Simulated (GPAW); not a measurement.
# ZrS (Fm-3m) in GPAW: notebook

The runs below take ZrS through relaxation of cell and atoms, with PBEsol.

Program: GPAW 26.7.0. These are calculated values, not measurements. Logs are shortened: lines on timing, memory, paths and dates and some standing lists are left out, and cuts for length are marked. The log counts tension as positive stress, the text compression.

## 1. Starting point

It takes space group Fm-3m (No. 225, cubic). The conventional cell has a = 5.250 Å, b = 5.250 Å, c = 5.250 Å, α = 90.00°, β = 90.00°, γ = 90.00°. Around Zr (site symmetry m-3m) lie 6 S at 2.62 Å. Around S (site symmetry m-3m) lie 6 Zr at 2.62 Å.

## 2. Relaxation of cell and atoms, PBEsol

run.py reads:

```python
from ase import Atoms
from ase.filters import FrechetCellFilter
from ase.io import write
from ase.optimize import BFGS
from gpaw import GPAW, PW, setup_paths

setup_paths.insert(0, '.')

atoms = Atoms(['Zr', 'S'],
              cell=[[0.0, 2.625, 2.625],
                    [2.625, 0.0, 2.625],
                    [2.625, 2.625, 0.0]],
              scaled_positions=[[0.0, 0.0, 0.0],
                                [0.5, 0.5, 0.5]],
              pbc=True)

calc = GPAW(mode=PW(600),
            xc='PBEsol',
            kpts={'size': (9, 9, 9), 'gamma': True},
            occupations={'name': 'fermi-dirac', 'width': 0.05},
            nbands=19,
            convergence={'density': 1e-05, 'forces': 0.0001},
            maxiter=150,
            txt='gpaw.txt')
atoms.calc = calc
opt = BFGS(FrechetCellFilter(atoms), trajectory='relax.traj', logfile='-')
done = opt.run(fmax=0.02, steps=60)
calc.write('gs.gpw')
write('result.traj', atoms)
print('Converged:', done)
print('Cell:', atoms.cell.cellpar().round(4))
print('Volume:', round(atoms.get_volume(), 4))
print(atoms.get_scaled_positions().round(5))
```

Potentials or basis: PAW data sets generated in the run's folder for this functional, pw.

Command:

```sh
gpaw-setup -f PBEsol S Zr
OMP_NUM_THREADS=1 python run.py
```

gpaw.txt:

```text
__  _  _
 | _ |_)|_||  |
 |__||  | ||/\| - 26.7.0

Input parameters:
  mode=PW(ecut=600.0),
  convergence={'density': 1e-05, 'forces': 0.0001},
  kpts=MonkhorstPack(size=(9, 9, 9), gamma=True),
  maxiter=150,
  nbands=19,
  occupations=Occupations(name='fermi-dirac', width=0.05),
  xc=XC(name='PBEsol')

Diagonalizing LCAO Hamiltonian
Converting LCAO to pw mode

               S

       Zr

Atoms  # Å, Bohr magnetons
|   | symbol |        x |        y |        z |    initial magnetic moments |
|---|--------|----------|----------|----------|-----------------------------|
| 0 |     Zr | 0.000000 | 0.000000 | 0.000000 | ( 0.0000,  0.0000,  0.0000) |
| 1 |      S | 2.625000 | 2.625000 | 2.625000 | ( 0.0000,  0.0000,  0.0000) |

Unit cell  # Å
| periodic |        x |        y |        z |  lengths |    angles |
|----------|----------|----------|----------|----------|-----------|
|      yes | 0.000000 | 2.625000 | 2.625000 | 3.712311 | 60.000000 |
|      yes | 2.625000 | 0.000000 | 2.625000 | 3.712311 | 60.000000 |
|      yes | 2.625000 | 2.625000 | 0.000000 | 3.712311 | 60.000000 |

Number of symmetries: 48
Symmetry operations  # r_c * U_cc + t_c -> r_c
|    | kind |            matrix            |
|----|------|------------------------------|
|  0 |  σ   |  1, 0, 0,  1, 0,-1,  1,-1, 0 |
|  1 |  C2  |  1, 0, 0,  1,-1, 0,  1, 0,-1 |
|  2 |  E   |  1, 0, 0,  0, 1, 0,  0, 0, 1 |
|  3 |  σ   |  1, 0, 0,  0, 0, 1,  0, 1, 0 |
|  4 |  C4  |  1, 0,-1,  1, 0, 0,  1,-1, 0 |
|  5 |  S6  |  1, 0,-1,  1,-1, 0,  1, 0, 0 |
|  6 |  σ   |  1, 0,-1,  0, 1,-1,  0, 0,-1 |
|  7 |  C3  |  1, 0,-1,  0, 0,-1,  0, 1,-1 |
|  8 |  S6  |  1,-1, 0,  1, 0, 0,  1, 0,-1 |
[... 173 lines left out ...]
SCF iterations
|iter     | |      energy | eigst |  dens |force |
|---------|-|-------------|-------|-------|------|
|iter:   1| |  -15.467590 | +0.34 |       |      |
|iter:   2| |  -15.453733 | -1.74 | -1.37 |      |
|iter:   3| |  -15.367094 | -1.96 | -1.42 |      |
|iter:   4| |  -15.369211 | -3.39 | -1.93 |      |
|iter:   5| |  -15.370293c| -4.09 | -2.24 |      |
|iter:   6| |  -15.370315c| -5.46 | -3.19 |      |
|iter:   7| |  -15.370316c| -7.07 | -4.11 |      |
|iter:   8| |  -15.370316c| -8.02c| -4.52 |      |
|iter:   9| |  -15.370316c| -9.32c| -5.94c|      |
|iter:  10| |  -15.370316c|-10.13c| -6.38c|-24.31c|

Converged in 10 steps
Energy contributions relative to reference atoms: (reference = -108678.050210)

Energy contributions:
  Kinetic:           4.734442
  Coulomb:          -5.169534
  Zero:              0.386256
  External:          0.000000
  Xc:              -15.315525
  Entropy:          -0.011911
  Spinorbit:         0.000000
  ----------------------------
  Free energy:     -15.376272
  Extrapolated:    -15.370316
[... 24 lines left out ...]
No gap
No difference between direct/indirect transitions

Stress tensor  # eV/Ang^3
|        x |         y |         z |
[... 42 lines left out ...]
|  8 |  S6  |  1,-1, 0,  1, 0, 0,  1, 0,-1 |
[... 225 lines left out ...]
No gap
No difference between direct/indirect transitions

Stress tensor  # eV/Ang^3
|         x |         y |        z |
|-----------|-----------|----------|
|  0.030885 | -0.000000 | 0.000000 |
| -0.000000 |  0.030885 | 0.000000 |
|  0.000000 |  0.000000 | 0.030885 |

Forces  # eV/Ang
|       x |        y |       z |
|---------|----------|---------|
| 0.00000 | -0.00000 | 0.00000 |  # Zr   0
| 0.00000 |  0.00000 | 0.00000 |  # S    1

Interpolating wave functions to new cell

               S

       Zr

Atoms  # Å, Bohr magnetons
|   | symbol |         x |        y |         z |    initial magnetic moments |
|---|--------|-----------|----------|-----------|-----------------------------|
| 0 |     Zr | -0.000000 | 0.000000 | -0.000000 | ( 0.0000,  0.0000,  0.0000) |
| 1 |      S |  2.577003 | 2.577003 |  2.577003 | ( 0.0000,  0.0000,  0.0000) |

Unit cell  # Å
| periodic |         x |         y |         z |  lengths |    angles |
|----------|-----------|-----------|-----------|----------|-----------|
|      yes | -0.000000 |  2.577003 |  2.577003 | 3.644433 | 60.000000 |
|      yes |  2.577003 | -0.000000 |  2.577003 | 3.644433 | 60.000000 |
|      yes |  2.577003 |  2.577003 | -0.000000 | 3.644433 | 60.000000 |

Number of symmetries: 48
Symmetry operations  # r_c * U_cc + t_c -> r_c
|    | kind |            matrix            |
|----|------|------------------------------|
|  0 |  σ   |  1, 0, 0,  1, 0,-1,  1,-1, 0 |
|  1 |  C2  |  1, 0, 0,  1,-1, 0,  1, 0,-1 |
|  2 |  E   |  1, 0, 0,  0, 1, 0,  0, 0, 1 |
|  3 |  σ   |  1, 0, 0,  0, 0, 1,  0, 1, 0 |
|  4 |  C4  |  1, 0,-1,  1, 0, 0,  1,-1, 0 |
|  5 |  S6  |  1, 0,-1,  1,-1, 0,  1, 0, 0 |
|  6 |  σ   |  1, 0,-1,  0, 1,-1,  0, 0,-1 |
|  7 |  C3  |  1, 0,-1,  0, 0,-1,  0, 1,-1 |
|  8 |  S6  |  1,-1, 0,  1, 0, 0,  1, 0,-1 |
[... 225 lines left out ...]
No gap
No difference between direct/indirect transitions

Stress tensor  # eV/Ang^3
|         x |         y |         z |
|-----------|-----------|-----------|
| -0.002337 |  0.000000 |  0.000000 |
|  0.000000 | -0.002337 |  0.000000 |
|  0.000000 |  0.000000 | -0.002337 |

Forces  # eV/Ang
|        x |        y |        z |
|----------|----------|----------|
| -0.00000 | -0.00000 | -0.00000 |  # Zr   0
|  0.00000 |  0.00000 |  0.00000 |  # S    1

Interpolating wave functions to new cell

               S

       Zr

Atoms  # Å, Bohr magnetons
|   | symbol |         x |         y |         z |    initial magnetic moments |
|---|--------|-----------|-----------|-----------|-----------------------------|
| 0 |     Zr | -0.000000 | -0.000000 | -0.000000 | ( 0.0000,  0.0000,  0.0000) |
| 1 |      S |  2.579243 |  2.579243 |  2.579243 | ( 0.0000,  0.0000,  0.0000) |

Unit cell  # Å
| periodic |        x |        y |         z |  lengths |    angles |
|----------|----------|----------|-----------|----------|-----------|
|      yes | 0.000000 | 2.579243 |  2.579243 | 3.647600 | 60.000000 |
|      yes | 2.579243 | 0.000000 |  2.579243 | 3.647600 | 60.000000 |
|      yes | 2.579243 | 2.579243 | -0.000000 | 3.647600 | 60.000000 |

Number of symmetries: 48
Symmetry operations  # r_c * U_cc + t_c -> r_c
|    | kind |            matrix            |
|----|------|------------------------------|
|  0 |  σ   |  1, 0, 0,  1, 0,-1,  1,-1, 0 |
|  1 |  C2  |  1, 0, 0,  1,-1, 0,  1, 0,-1 |
|  2 |  E   |  1, 0, 0,  0, 1, 0,  0, 0, 1 |
|  3 |  σ   |  1, 0, 0,  0, 0, 1,  0, 1, 0 |
|  4 |  C4  |  1, 0,-1,  1, 0, 0,  1,-1, 0 |
|  5 |  S6  |  1, 0,-1,  1,-1, 0,  1, 0, 0 |
|  6 |  σ   |  1, 0,-1,  0, 1,-1,  0, 0,-1 |
|  7 |  C3  |  1, 0,-1,  0, 0,-1,  0, 1,-1 |
|  8 |  S6  |  1,-1, 0,  1, 0, 0,  1, 0,-1 |
[... 223 lines left out ...]
No gap
No difference between direct/indirect transitions

Stress tensor  # eV/Ang^3
|         x |         y |         z |
|-----------|-----------|-----------|
|  0.000105 |  0.000000 | -0.000000 |
|  0.000000 |  0.000105 | -0.000000 |
| -0.000000 | -0.000000 |  0.000105 |

Forces  # eV/Ang
|        x |        y |        z |
|----------|----------|----------|
|  0.00000 | -0.00000 | -0.00000 |  # Zr   0
| -0.00000 |  0.00000 |  0.00000 |  # S    1

# Writing to gs.gpw (mode='')
```

stdout:

```text
Step          Energy          fmax
BFGS:    0      -15.376272        0.792088
BFGS:    1      -15.398555        0.549241
BFGS:    2      -15.417299        0.040001
BFGS:    3      -15.417479        0.001806
Converged: True
Cell: [ 3.6476  3.6476  3.6476 60.     60.     60.    ]
Volume: 34.3168
[[0.  0.  0. ]
 [0.5 0.5 0.5]]
```

It took 60 s on 1 thread of Arm Neoverse V2, shared host; peak memory 0.2 GiB.

Results:

```
Free energy                            : -15.4175 eV
Relaxed volume                         : 17.16 Å³/atom
Relaxed cell                           : a = 3.648 Å, b = 3.648 Å, c = 3.648 Å, α = 60.00°, β = 60.00°, γ = 60.00°
Space group after relaxing (to 0.05 Å) : Fm-3m (No. 225)
Energy gained by relaxing              : 20.9 meV/atom
Ionic steps                            : 4
Pressure after relaxing                : 0.0 GPa
Band gap on the k mesh                 : none (metal or under the smearing width)
```

The path:
```
step  energy change (eV)  largest force (eV/Å)  pressure (GPa)  volume (Å³)
   1              0.0000                0.0000           -7.02        36.18
   2             -0.0225                0.0000           -4.95        35.57
   3             -0.0416                0.0000            0.37        34.23
   4             -0.0417                0.0000           -0.02        34.32
```

Final structure:
```cif
data_structure
_symmetry_space_group_name_H-M 'P 1'
_symmetry_Int_Tables_number 1
_cell_length_a 3.6476
_cell_length_b 3.6476
_cell_length_c 3.6476
_cell_angle_alpha 60.000
_cell_angle_beta 60.000
_cell_angle_gamma 60.000
_cell_volume 34.32
loop_
_atom_site_label
_atom_site_type_symbol
_atom_site_fract_x
_atom_site_fract_y
_atom_site_fract_z
_atom_site_occupancy
Zr1 Zr 0.00000 0.00000 0.00000 1
S1 S 0.50000 0.50000 0.50000 1
```

Levels at points of the mesh, in eV from the Fermi level:
| k point | band 6 | band 7 | band 8 | band 9 | band 10 | band 11 | band 12 | band 13 |
| --- | --- | --- | --- | --- | --- | --- | --- | --- |
| (0.00, 0.00, 0.00) | -3.44 | -3.44 | -3.44 | -1.41 | -1.41 | -1.41 | -0.68 | -0.68 |

Caveat: the real-space grid changes only in steps as the cell moves.

## 3. Relaxation of cell and atoms, PBEsol, target pressure 2 GPa, at which the enthalpy is minimised

Changes to run.py since step 2:

```diff
@@ -4,2 +4,3 @@
 from ase.optimize import BFGS
+from ase.units import GPa
 from gpaw import GPAW, PW, setup_paths
@@ -25,3 +26,3 @@
 atoms.calc = calc
-opt = BFGS(FrechetCellFilter(atoms), trajectory='relax.traj', logfile='-')
+opt = BFGS(FrechetCellFilter(atoms, scalar_pressure=2 * GPa), trajectory='relax.traj', logfile='-')
 done = opt.run(fmax=0.02, steps=60)
```

Potentials or basis: PAW data sets generated in the run's folder for this functional, pw.

Command:

```sh
gpaw-setup -f PBEsol S Zr
OMP_NUM_THREADS=1 python run.py
```

Wall time 61 s (1 thread of Arm Neoverse V2, shared host); peak memory 0.2 GiB.

It converged, with:

| Quantity | Value |
| --- | --- |
| Free energy | -15.4144 eV |
| Relaxed volume | 16.94 Å³/atom |
| Relaxed cell | a = 3.632 Å, b = 3.632 Å, c = 3.632 Å, α = 60.00°, β = 60.00°, γ = 60.00° |
| Space group after relaxing (to 0.05 Å) | Fm-3m (No. 225) |
| Energy change on relaxing (the enthalpy is what falls) | -19.4 meV/atom |
| Ionic steps | 4 |
| Pressure after relaxing | 2.0 GPa |
| Band gap on the k mesh | none (metal or under the smearing width) |

Step by step:
```tsv
step	energy change (eV)	largest force (eV/Å)	pressure (GPa)	volume (Å³)
1	0.0000	0.0000	-7.02	36.18
2	-0.0273	0.0000	-4.33	35.40
3	-0.0368	0.0000	2.60	33.74
4	-0.0388	0.0000	1.97	33.88
```

Final structure:
```
Zr S
1.0
     0.00000    2.56816    2.56816
     2.56816    0.00000    2.56816
     2.56816    2.56816    0.00000
Zr S
1 1
Direct
  0.00000 0.00000 0.00000
  0.50000 0.50000 0.50000
```

Levels at points of the mesh, in eV from the Fermi level:
```
           k point  band 7  band 8  band 9  band 10  band 11  band 12
(0.00, 0.00, 0.00)   -3.44   -3.44   -1.44    -1.44    -1.44    -0.69
```

Caveat: the real-space grid changes only in steps as the cell moves.

## 4. Relaxation of cell and atoms, PBEsol, target pressure 5 GPa, at which the enthalpy is minimised

Changes to run.py since step 3:

```diff
@@ -26,3 +26,3 @@
 atoms.calc = calc
-opt = BFGS(FrechetCellFilter(atoms, scalar_pressure=2 * GPa), trajectory='relax.traj', logfile='-')
+opt = BFGS(FrechetCellFilter(atoms, scalar_pressure=5 * GPa), trajectory='relax.traj', logfile='-')
 done = opt.run(fmax=0.02, steps=60)
```

Command:

```sh
gpaw-setup -f PBEsol S Zr
OMP_NUM_THREADS=1 python run.py
```

Run time: 61 s. Hardware: 1 thread of Arm Neoverse V2, shared host; peak memory 0.2 GiB.

It converged, with:

```yaml
Free_energy: -15.4009 eV
Relaxed_volume: 16.64 Å³/atom
Relaxed_cell: a = 3.610 Å, b = 3.610 Å, c = 3.610 Å, α = 60.00°, β = 60.00°, γ = 60.00°
Space_group_after_relaxing_to_0.05_Å: Fm-3m (No. 225)
Energy_change_on_relaxing_the_enthalpy_is_what_falls: -12.7 meV/atom
Ionic_steps: 4
Pressure_after_relaxing: 4.9 GPa
Band_gap_on_the_k_mesh: none (metal or under the smearing width)
```

Step by step:
| step | energy change (eV) | largest force (eV/Å) | pressure (GPa) | volume (Å³) |
| --- | --- | --- | --- | --- |
| 1 | 0.0000 | 0.0000 | -7.02 | 36.18 |
| 2 | -0.0333 | 0.0000 | -3.37 | 35.14 |
| 3 | -0.0183 | 0.0000 | 6.01 | 33.06 |
| 4 | -0.0254 | 0.0000 | 4.94 | 33.27 |

Final structure:
```xyz
2
Lattice="0.0000 2.5527 2.5527 2.5527 0.0000 2.5527 2.5527 2.5527 0.0000" Properties=species:S:1:pos:R:3 pbc="T T T"
Zr    0.0000    0.0000    0.0000
S     2.5527    2.5527    2.5527
```

Levels at points of the mesh, in eV from the Fermi level:
```csv
k point,band 5,band 6,band 7,band 8,band 9,band 10,band 11,band 12,band 13,band 14
"(0.00, 0.00, 0.00)",-16.13,-3.44,-3.44,-3.44,-1.48,-1.48,-1.48,-0.71,-0.71,2.59
```

Caveat: the real-space grid changes only in steps as the cell moves.

## 5. Relaxation of cell and atoms, PBEsol, target pressure 10 GPa, at which the enthalpy is minimised

Changes to run.py since step 4:

```diff
@@ -26,3 +26,3 @@
 atoms.calc = calc
-opt = BFGS(FrechetCellFilter(atoms, scalar_pressure=5 * GPa), trajectory='relax.traj', logfile='-')
+opt = BFGS(FrechetCellFilter(atoms, scalar_pressure=10 * GPa), trajectory='relax.traj', logfile='-')
 done = opt.run(fmax=0.02, steps=60)
```

Command:

```sh
gpaw-setup -f PBEsol S Zr
OMP_NUM_THREADS=1 python run.py
```

Run time: 61 s. Hardware: 1 thread of Arm Neoverse V2, shared host; peak memory 0.2 GiB.

Results (log left out):

| Item | Value |
| --- | --- |
| Free energy | -15.3592 eV |
| Relaxed volume | 16.19 Å³/atom |
| Relaxed cell | a = 3.578 Å, b = 3.578 Å, c = 3.578 Å, α = 60.00°, β = 60.00°, γ = 60.00° |
| Space group after relaxing (to 0.05 Å) | Fm-3m (No. 225) |
| Energy change on relaxing (the enthalpy is what falls) | +8.1 meV/atom |
| Ionic steps | 4 |
| Pressure after relaxing | 9.9 GPa |
| Band gap on the k mesh | none (metal or under the smearing width) |

Step by step:
```csv
step,energy change (eV),largest force (eV/Å),pressure (GPa),volume (Å³)
1,0.0000,0.0000,-7.02,36.18
2,-0.0398,0.0000,-1.70,34.72
3,0.0385,0.0000,11.85,32.05
4,0.0161,0.0000,9.86,32.38
```

Final structure:
```cif
data_structure
_symmetry_space_group_name_H-M 'P 1'
_symmetry_Int_Tables_number 1
_cell_length_a 3.5776
_cell_length_b 3.5776
_cell_length_c 3.5776
_cell_angle_alpha 60.000
_cell_angle_beta 60.000
_cell_angle_gamma 60.000
_cell_volume 32.38
loop_
_atom_site_label
_atom_site_type_symbol
_atom_site_fract_x
_atom_site_fract_y
_atom_site_fract_z
_atom_site_occupancy
Zr1 Zr 0.00000 0.00000 0.00000 1
S1 S 0.50000 0.50000 0.50000 1
```

Levels at points of the mesh, in eV from the Fermi level:
```csv
k point,band 5,band 6,band 7,band 8,band 9,band 10,band 11,band 12,band 13,band 14
"(0.00, 0.00, 0.00)",-16.25,-3.43,-3.43,-3.43,-1.54,-1.54,-1.54,-0.74,-0.74,2.86
```

Caveat: the real-space grid changes only in steps as the cell moves.

## 6. Summary

```csv
cell,target pressure,gap on the mesh (eV),pressure (GPa)
relaxed,-,none,0.0
relaxed to 2 GPa,2 GPa,none,2.0
relaxed to 5 GPa,5 GPa,none,4.9
relaxed to 10 GPa,10 GPa,none,9.9
```

Alike in all rows: task relaxation of cell and atoms; level PBEsol; potentials or basis PAW data sets generated in the run's folder for this functional, pw; no spin polarisation; k mesh 9 × 9 × 9; cutoff (eV) 600; smearing fermi-dirac 0.05 eV.

Caveats: the real-space grid changes only in steps as the cell moves.

Total energies depend on the potentials used, so only differences within one code and one set of settings carry meaning.
